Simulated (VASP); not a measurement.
# NiO2 (C2/m) in VASP: notebook

The runs below take NiO2 through single point, with LDA+U.

All numbers are computed with VASP 6.6.1; they aren't measurements. Logs are shortened: lines on timing, memory, paths and dates and some standing lists are left out, and cuts for length are marked.

**1. The crystal as given**

It takes space group C2/m (No. 12, monoclinic). Conventional cell: a = 4.875 Å, b = 2.814 Å, c = 4.802 Å, α = 90.00°, β = 109.55°, γ = 90.00°. Around Ni (site symmetry 2/m) lie 6 O at 1.92 to 1.95 Å. Around O (site symmetry m) lie 3 Ni at 1.92 to 1.95 Å.

**2. Single point, LDA+U, collinear spin, typed start**

INCAR

```
  ALGO = Normal
  EDIFF = 1E-6
  ENCUT = 520
  ISIF = 2
  ISMEAR = 0
  ISPIN = 2
  LASPH = T
  LCHARG = F
  LDAU = T
  LDAUJ = 0 0
  LDAUL = 2 -1
  LDAUPRINT = 1
  LDAUTYPE = 2
  LDAUU = 2 0
  LMAXMIX = 4
  LORBIT = 11
  LREAL = F
  LWAVE = F
  MAGMOM = 4 0 0
  NBANDS = 22
  NELM = 150
  PREC = Accurate
  SIGMA = 0.05
```

KPOINTS

```
k-points
0
Gamma
  8 8 4
```

POSCAR

```
NiO2
1.0
    2.4376995600     -1.4070497400      0.0000000000
    2.4376995600      1.4070497400      0.0000000000
   -1.6073197100      0.0000000000      4.5253091800
Ni O
1 2
Direct
    0.0000000000      0.0000000000      0.0000000000
    0.7380000000      0.7380000000      0.2310000000
    0.2620000000      0.2620000000      0.7690000000
```

Potentials or basis: VASP PAW LDA potentials, release 64 (Ni, O).

On the command line:

```console
$ cat potpaw_LDA.64/Ni/POTCAR potpaw_LDA.64/O/POTCAR > POTCAR
$ mpirun -np 1 vasp_std > vasp.out
```

OUTCAR:

```text
EDIFF = 1E-6
   ENCUT = 520
   ISIF = 2
   ISMEAR = 0
   ISPIN = 2
   LASPH = T
   LORBIT = 11
   LREAL = F
   NELM = 150
   PREC = Accurate

 ion  position               nearest neighbor table
   1  0.000  0.000  0.000-   2 1.92   2 1.92   3 1.92   3 1.92   2 1.95   3 1.95
   2  0.738  0.738  0.231-   1 1.92   1 1.92   1 1.95
   3  0.262  0.262  0.769-   1 1.92   1 1.92   1 1.95

  LATTYP: Found a base centered monoclinic cell.
 ALAT       =     4.8753991200
 B/A-ratio  =     0.5772039193
 C/A-ratio  =     0.9850025755
 COS(beta)  =    -0.3346992427

  Lattice vectors:

 A1 = (   2.4376995600,  -1.4070497400,   0.0000000000)
 A2 = (   2.4376995600,   1.4070497400,   0.0000000000)
 A3 = (  -1.6073197100,   0.0000000000,   4.5253091800)

Analysis of symmetry for initial positions (statically):
=====================================================================
 Subroutine PRICEL returns:
 Original cell was already a primitive cell.

 Routine SETGRP: Setting up the symmetry group for a
 base centered monoclinic supercell.

 Subroutine GETGRP returns: Found  4 space group operations
 (whereof  4 operations were pure point group operations)
 out of a pool of  4 trial point group operations.

The static configuration has the point symmetry C_2h.

Analysis of symmetry for dynamics (positions and initial velocities):
=====================================================================
 Subroutine PRICEL returns:
 Original cell was already a primitive cell.

 Routine SETGRP: Setting up the symmetry group for a
 base centered monoclinic supercell.

 Subroutine GETGRP returns: Found  4 space group operations
 (whereof  4 operations were pure point group operations)
 out of a pool of  4 trial point group operations.

The dynamic configuration has the point symmetry C_2h.

Analysis of structural, dynamic, and magnetic symmetry:
=====================================================================
 Subroutine PRICEL returns:
 Original cell was already a primitive cell.

 Routine SETGRP: Setting up the symmetry group for a
 base centered monoclinic supercell.

 Subroutine GETGRP returns: Found  4 space group operations
 (whereof  4 operations were pure point group operations)
 out of a pool of  4 trial point group operations.

The overall configuration has the point symmetry C_2h.

 Subroutine INISYM returns: Found  4 space group operations
 (whereof  4 operations are pure point group operations),
 and found     1 'primitive' translations

----------------------------------------------------------------------------------------

                                     Primitive cell

  volume of cell :      31.0433

  direct lattice vectors                    reciprocal lattice vectors
     2.437699560 -1.407049740  0.000000000     0.205111412 -0.355353465  0.072852396
     2.437699560  1.407049740  0.000000000     0.205111412  0.355353465  0.072852396
    -1.607319710  0.000000000  4.525309180     0.000000000  0.000000000  0.220979376

  length of vectors
     2.814634633  2.814634633  4.802280690     0.416718428  0.416718428  0.220979376

  position of ions in fractional coordinates (direct lattice)
     0.000000000  0.000000000  0.000000000
     0.738000000  0.738000000  0.231000000
[... 78 lines left out ...]
   NELM   =    150;   NELMIN=  2; NELMDL= -5     # of ELM steps
   EDIFF  = 0.1E-05   stopping-criterion for ELM
   LREAL  =      F    real-space projection
   EDIFFG = 0.1E-04   stopping-criterion for IOM
   NSW    =      0    number of steps for IOM
   IBRION =     -1    ionic relax: 0-MD 1-quasi-New 2-CG
   NFREE  =      0    steps in history (QN), initial steepest desc. (CG)
   ISIF   =      2    stress and relaxation
   ISYM   =      2    0-nonsym 1-usesym 2-fastsym
   POTIM  = 0.5000    time-step for ionic-motion
   TEBEG  =    0.0;   TEEND  =   0.0 temperature during run
   PSTRESS=    0.0 pullay stress
   NELECT =      22.0000    total number of electrons
   NUPDOWN=      -1.0000    fix difference up-down
   EMIN   =  10.00;   EMAX   =-10.00  energy-range for DOS
   EFERMI =   0.00;   METHOD = LEGACY
   ISMEAR =     0;   SIGMA  =   0.05  broadening in eV -4-tet -1-fermi 0-gaus
   EFERMI_NEDOS =   21; number of points for ismear=-14 and -15
   IALGO  =     38    algorithm
   IMIX   =      4    mixing-type and parameters
     AMIX     =   0.40;   BMIX     =  1.00
     AMIX_MAG =   1.60;   BMIX_MAG =  1.00
  volume/ion in A,a.u.               =      10.35        69.83
  Fermi-wavevector in a.u.,A,eV,Ry     =   1.459575  2.758197 28.985298  2.130359
  Thomas-Fermi vector in A             =   2.576126
   LORBIT       =     11    0 simple, 1 ext, 2 COOP (PROOUT), +10 PAW based schemes
 LDA+U is selected, type is set to LDAUTYPE =  2
   angular momentum for each species LDAUL =     2   -1
   U (eV)           for each species LDAUU =   2.0  0.0
   J (eV)           for each species LDAUJ =   0.0  0.0
   GGA     = CA    functional components
   LHFCALC =     F    Hartree Fock is set to
   AEXX    =    0.0000 exact exchange contribution
   IVDW    =     0    specifies the selected vdW correction
   LEPSILON=     F    determine dielectric tensor
   LRPA    =     F    only Hartree local field effects (RPA)
 spin polarized calculation
 Gauss-broadening in eV      SIGMA  =   0.05
  energy-cutoff  :      520.00
  volume of cell :       31.04
 maximum number of plane-waves:       848
 NGX is ok and might be reduce to    24
   NGX = 11   NGY = 11   NGZ = 17

 number of electron      21.9999993 magnetization      -0.0054499

atom =   1  type =  1  l = 2

 onsite density matrix

spin component  1

  0.8485 -0.1747  0.0000  0.0000  0.0000
 -0.1747  0.7277  0.0000  0.0000  0.0000
  0.0000  0.0000  0.9697 -0.0013  0.0010
  0.0000  0.0000 -0.0013  0.7345  0.1769
  0.0000  0.0000  0.0010  0.1769  0.8418

spin component  2

  0.8484 -0.1747  0.0000  0.0000  0.0000
 -0.1747  0.7276  0.0000  0.0000  0.0000
  0.0000  0.0000  0.9696 -0.0013  0.0010
  0.0000  0.0000 -0.0013  0.7343  0.1769
  0.0000  0.0000  0.0010  0.1769  0.8417

 occupancies and eigenvectors

  o =  0.6031  v =  0.0000  0.0000  0.0000  0.0000  0.0000 -0.5803 -0.8144  0.0000  0.0000  0.0000      0.0000  0.0000  0.0000  0.0000  0.0000  0.0000  0.0000  0.0000  0.0000  0.0000
  o =  0.6032  v =  0.0000  0.0000  0.0000  0.0000  0.0000  0.0000  0.0000  0.0045  0.8032 -0.5957      0.0000  0.0000  0.0000  0.0000  0.0000  0.0000  0.0000  0.0000  0.0000  0.0000
  o =  0.6033  v = -0.5803 -0.8144  0.0000  0.0000  0.0000  0.0000  0.0000  0.0000  0.0000  0.0000      0.0000  0.0000  0.0000  0.0000  0.0000  0.0000  0.0000  0.0000  0.0000  0.0000
  o =  0.6033  v =  0.0000  0.0000  0.0045  0.8032 -0.5957  0.0000  0.0000  0.0000  0.0000  0.0000      0.0000  0.0000  0.0000  0.0000  0.0000  0.0000  0.0000  0.0000  0.0000  0.0000
  o =  0.9696  v =  0.0000  0.0000  0.0000  0.0000  0.0000  0.0000  0.0000  1.0000 -0.0078 -0.0029      0.0000  0.0000  0.0000  0.0000  0.0000  0.0000  0.0000  0.0000  0.0000  0.0000
  o =  0.9697  v =  0.0000  0.0000  1.0000 -0.0081 -0.0033  0.0000  0.0000  0.0000  0.0000  0.0000      0.0000  0.0000  0.0000  0.0000  0.0000  0.0000  0.0000  0.0000  0.0000  0.0000
  o =  0.9728  v =  0.0000  0.0000  0.0000  0.0000  0.0000  0.0000  0.0000  0.0070  0.5956  0.8032      0.0000  0.0000  0.0000  0.0000  0.0000  0.0000  0.0000  0.0000  0.0000  0.0000
  o =  0.9729  v =  0.0000  0.0000  0.0000  0.0000  0.0000 -0.8144  0.5803  0.0000  0.0000  0.0000      0.0000  0.0000  0.0000  0.0000  0.0000  0.0000  0.0000  0.0000  0.0000  0.0000
  o =  0.9729  v =  0.0000  0.0000  0.0075  0.5956  0.8032  0.0000  0.0000  0.0000  0.0000  0.0000      0.0000  0.0000  0.0000  0.0000  0.0000  0.0000  0.0000  0.0000  0.0000  0.0000
  o =  0.9730  v = -0.8144  0.5803  0.0000  0.0000  0.0000  0.0000  0.0000  0.0000  0.0000  0.0000      0.0000  0.0000  0.0000  0.0000  0.0000  0.0000  0.0000  0.0000  0.0000  0.0000

 number of electron      21.9999993 magnetization       0.0004425

 Free energy of the ion-electron system (eV)
  ---------------------------------------------------
  ext. energy  EPLUGINS =         0.00000000
  ---------------------------------------------------
  free energy    TOTEN  =       -18.60732067 eV

  energy without entropy =      -18.60732067  energy(sigma->0) =      -18.60732067

 E-fermi :   2.4229     XC(G=0): -11.6390

 val. band max:        2.0982793367   @ k =   0.1250   0.1250   0.5000
 cond. band min:       2.9776112384   @ k =   0.2500   0.2500   0.5000
 fundamental gap:      0.8793319017
 Fermi energy:         2.4228608494

 spin component 1

 k-point     1 :       0.0000    0.0000    0.0000
  band No.  band energies     occupation
      1     -16.2967      1.00000
      2     -14.2516      1.00000
      3      -3.4972      1.00000
      4      -2.4512      1.00000
      5      -2.3872      1.00000
      6      -0.1537      1.00000
[... 1193 lines left out ...]
     21      25.6394      0.00000
     22      26.6724      0.00000

 [... further k-points ...]

------------------------ aborting loop because EDIFF is reached ----------------------------------------

  FORCE on cell =-STRESS in cart. coord.  units (eV):
  Direction    XX          YY          ZZ          XY          YZ          ZX
  --------------------------------------------------------------------------------------
  -------------------------------------------------------------------------------------
  Total       -4.7643202     -4.5713423     -5.3526882      0.0000000      0.0000000      0.4220954
  in kB     -245.8915694   -235.9317816   -276.2578624      0.0000000      0.0000000     21.7847874
  external PRESSURE =    -252.6937378 kB  Pullay stress =       0.0000000 kB

 VOLUME and BASIS-vectors are now :
 -----------------------------------------------------------------------------
  energy-cutoff  :      520.00
  volume of cell :       31.04
      direct lattice vectors                 reciprocal lattice vectors
     2.437699560 -1.407049740  0.000000000     0.205111412 -0.355353465  0.072852396
     2.437699560  1.407049740  0.000000000     0.205111412  0.355353465  0.072852396
    -1.607319710  0.000000000  4.525309180     0.000000000  0.000000000  0.220979376

 POSITION                                       TOTAL-FORCE (eV/Angst)
 -----------------------------------------------------------------------------------
      0.00000      0.00000      0.00000        -0.000000      0.000000      0.000000
      3.22675      0.00000      1.04535         0.204250     -0.000000     -2.449767
      0.04133      0.00000      3.47996        -0.204250     -0.000000      2.449767
 -----------------------------------------------------------------------------------
    total drift:                                0.000000      0.000000     -0.000000

  FREE ENERGIE OF THE ION-ELECTRON SYSTEM (eV)
  ---------------------------------------------------
  free  energy   TOTEN  =       -18.6073206717 eV

  energy  without entropy=      -18.6073206717  energy(sigma->0) =      -18.60732067

 total charge

# of ion       s       p       d       tot
------------------------------------------
    1        0.461   0.688   8.214   9.364
    2        1.585   3.239   0.000   4.823
    3        1.585   3.239   0.000   4.823
--------------------------------------------------
tot          3.630   7.166   8.214  19.010

 magnetization (x)

# of ion       s       p       d       tot
------------------------------------------
    1        0.000   0.000   0.000   0.000
    2        0.000  -0.000   0.000  -0.000
    3        0.000  -0.000   0.000  -0.000
--------------------------------------------------
tot          0.000  -0.000   0.000   0.000
```

Wall time 62 s (1 thread of Intel Xeon Platinum 8488C (Sapphire Rapids), shared host); peak memory 0.2 GiB.

What came out:

| Quantity | Value |
| --- | --- |
| Free energy | -18.6073 eV |
| Pressure | -25.3 GPa |
| Largest force | 2.458 eV/Å |
| Band gap on the k mesh | 0.88 eV, indirect (least direct gap 0.97 eV) |
| Net moment | 0.00 μB per cell |
| Valence electrons inside the program's atomic spheres | Ni 9.36; O 4.82 |

Forces in eV/Å, atoms in the order of the input:
```
Ni   0.000  0.000  0.000
O    0.204  0.000 -2.450
O   -0.204  0.000  2.450
```

Levels at points of the mesh, in eV from the valence-band top:
Spin up:
```csv
k point,band 9,band 10,band 11,band 12,band 13,band 14
"(0.00, 0.00, 0.00)",-0.49,-0.43,-0.10,2.04,2.16,7.55
"(0.50, 0.00, 0.00)",-1.78,-1.71,-1.05,1.49,1.92,12.40
"(0.50, 0.50, 0.00)",-1.80,-1.31,-1.18,1.89,2.18,11.44
"(0.00, 0.00, 0.50)",-0.61,-0.51,-0.36,2.09,2.23,9.30
"(0.50, 0.00, 0.50)",-1.83,-1.35,-1.21,1.92,2.08,11.50
"(0.50, 0.50, 0.50)",-1.74,-1.58,-1.02,1.42,2.01,12.44
```
Spin down:
| k point | band 9 | band 10 | band 11 | band 12 | band 13 | band 14 |
| --- | --- | --- | --- | --- | --- | --- |
| (0.00, 0.00, 0.00) | -0.49 | -0.43 | -0.10 | 2.04 | 2.16 | 7.55 |
| (0.50, 0.00, 0.00) | -1.78 | -1.71 | -1.05 | 1.49 | 1.92 | 12.40 |
| (0.50, 0.50, 0.00) | -1.80 | -1.31 | -1.18 | 1.89 | 2.18 | 11.44 |
| (0.00, 0.00, 0.50) | -0.61 | -0.51 | -0.36 | 2.09 | 2.23 | 9.30 |
| (0.50, 0.00, 0.50) | -1.83 | -1.35 | -1.21 | 1.92 | 2.08 | 11.50 |
| (0.50, 0.50, 0.50) | -1.74 | -1.58 | -1.02 | 1.42 | 2.01 | 12.44 |

Eigenvalues of the final occupation matrices:
```
    site  spin  trace               eigenvalues
site 1 d     1   4.12  0.60 0.60 0.97 0.97 0.97
site 1 d     2   4.12  0.60 0.60 0.97 0.97 0.97
```

Caveat: the starting moments collapsed, and a magnetic state may lie lower; forces of over 1 eV/Å show positions far from the minimum, so gaps and moduli don't describe the material at rest. The state reached can hang on the start; a lower one may exist.

(Part 1 of 2 ends here.)
